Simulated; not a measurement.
Method: r²SCAN, scalar-relativistic; collinear spin; PAW, 500 eV, 8×8×4 k-mesh, Gaussian smearing of 0.05 eV. The datasets are the program's generated set soft_2.

The calculation on XAl2Ge2, where X is one element, gave:

```yaml
Space_group: P-3m1 (No. 164)
Conventional_cell: a = 4.218 Å, b = 4.218 Å, c = 7.176 Å, α = 90.00°, β = 90.00°, γ = 120.00°
Volume: 22.11 Å³/atom
Band_gap: zero (metallic)
Density_of_states_at_the_Fermi_level: about 0.2 states/(eV·atom)
Magnetic_state: ferromagnetic (the only order tried)
Site_spin_moments: X 6.79 μB
Spin_moment_of_the_cell: 6.95 μB
Bader_charges: X 1.32; Al 1.74; Ge -2.40 e
f_electrons_orthogonalised_atomic_orbitals: X 6.86
Formation_energy_from_the_elements_0_K_uncorrected: -0.53 eV/atom
Bulk_modulus_Birch–Murnaghan: 62 GPa
Pressure_derivative_B0′: 4.6
```

Sites: X on 1a, Al on 2d, Ge on 2d.

Task: Which element is X?
A. Tb
B. Pm
C. Eu
D. Sm

Result: C. X is Eu, so the compound is EuAl2Ge2.

The chain of runs began from a measured cell (COD), expanded in volume.

Without a U the 4f levels of Eu lie too near the Fermi level, so their share of the states there, and what hangs on it, is overstated. These numbers lack spin–orbit coupling. The run wasn't fully tested for a lower electronic state. Site moments are of spin, integrated over atomic spheres. Only parallel moments were tried, so the real magnetic order may be another.

Timing: 6 of the runs behind this (inputs of 5 atoms) needed 58 to 67 s of wall time each (median 62 s), on 4 threads of Arm Neoverse V1. Launch command: `dft run input.yaml --threads 4 --pin off --max-ram 7168MiB --backend cpu --events-out ev --progress --plain --runs-dir out`. The hosts were shared, and the program was a development build.
